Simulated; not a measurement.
GeS2:

```
Ge S
1.0
     3.48735    0.00000    0.00000
     0.00000    3.48735    0.00000
     0.00000    0.00000   11.38043
Ge S
2 4
Direct
  0.50000 0.50000 0.00000
  0.00000 0.00000 0.50000
  0.50000 0.00000 0.12346
  0.50000 0.00000 0.62346
  0.00000 0.50000 0.37654
  0.00000 0.50000 0.87654
```

Measurements of this composition are mostly on another form, of space group No. 14.

Base run:

* Program: an electronic-structure code
* Functional: PBEsol
* Potentials or basis: built-in PAW
* Cutoff: 420 eV (not typed: the program's choice for these potentials)
* k mesh: 8 × 8 × 3
* Occupations: fermi-dirac, width 0.05 eV
* Spin: no spin polarisation

Its results: band gap on the k mesh 1.03 eV, indirect (least direct gap 1.28 eV); pressure -0.1 GPa.

Q: After a change of settings the same cell gave: band gap on the k mesh 1.53 eV, indirect (least direct gap 1.78 eV); pressure 0.1 GPa. Which change was it?
A. functional from PBEsol to LDA
B. functional from PBEsol to PBE
C. functional from PBEsol to r2SCAN; cutoff from 420 eV (not typed: the program's choice for these potentials) to 500 eV (not typed: the program's choice for these potentials)

A: C.

r2SCAN gives the wider gap, since meta-GGAs in the generalised Kohn-Sham scheme recover part of the derivative discontinuity.

Caveats: the PAW data sets come from PBE, with cores solved anew for the run's functional, which leaves a small shift of forces and pressure; this functional lacks dispersion, which binds the layers, so the pressure and a relaxed spacing across them are unreliable (some runs).

Wall times with 6 atoms in the input: PBE band structure, 17 s; PBEsol band structure, 18 s; LDA band structure, 26 s; r2SCAN band structure, 47 s. They ran on one thread of Intel Xeon at 2.3 GHz. Launch command: `dft run input.yaml --threads 1 --pin off --max-ram 3584MiB --backend cpu --events-out ev --progress --plain --runs-dir out`. Each time covers all that its run computed. The hosts were shared, so the times are rough. The program was a development build.
